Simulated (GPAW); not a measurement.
TiPd:

```xyz
2
Lattice="3.1800 0.0000 0.0000 0.0000 3.1800 0.0000 0.0000 0.0000 3.1800" Properties=species:S:1:pos:R:3 pbc="T T T"
Pd    0.0000    0.0000    0.0000
Ti    1.5900    1.5900    1.5900
```

- Program: GPAW 26.7.0
- Task: single point
- Functional: PBEsol
- Potentials or basis: PAW data sets generated in the run's folder for this functional
- Cutoff: 600 eV
- Basis: pw
- k mesh: 8 × 8 × 8
- Occupations: fermi-dirac, width 0.05 eV
- Spin: no spin polarisation

On this cell: pressure -6.8 GPa; largest force zero by symmetry; band gap on the k mesh none (metal or under the smearing width).

The same run follows on a disturbed copy (atoms moved at random, drawn with an rms of 0.05 Å):

```
Pd Ti
1.0
     3.18000    0.00000    0.00000
     0.00000    3.18000    0.00000
     0.00000    0.00000    3.18000
Pd Ti
1 1
Direct
  0.98753 0.00347 0.00229
  0.51128 0.49984 0.50092
```

Task: What changes?

Result: The energy (extrapolated to zero smearing) moves by +4.1 meV/atom; pressure -6.6 GPa; largest force 0.216 eV/Å; band gap on the k mesh none (metal or under the smearing width).

Forces on the atoms (eV/Å):
```
Pd   0.213 -0.033 -0.012
Ti  -0.213  0.033  0.012
```

Stress tensor (GPa, compression positive):
```
-6.65 -0.03 -0.01
-0.03 -6.51  0.00
-0.01  0.00 -6.51
```

Cost: of two timed runs behind this (PBEsol single point; inputs of 2 atoms), the shorter needed 34 s of wall time and the longer 3.1 min, on one thread of Intel Xeon Platinum 8259CL (Skylake/Cascade Lake). The hosts were shared with other jobs, which can slow a run.
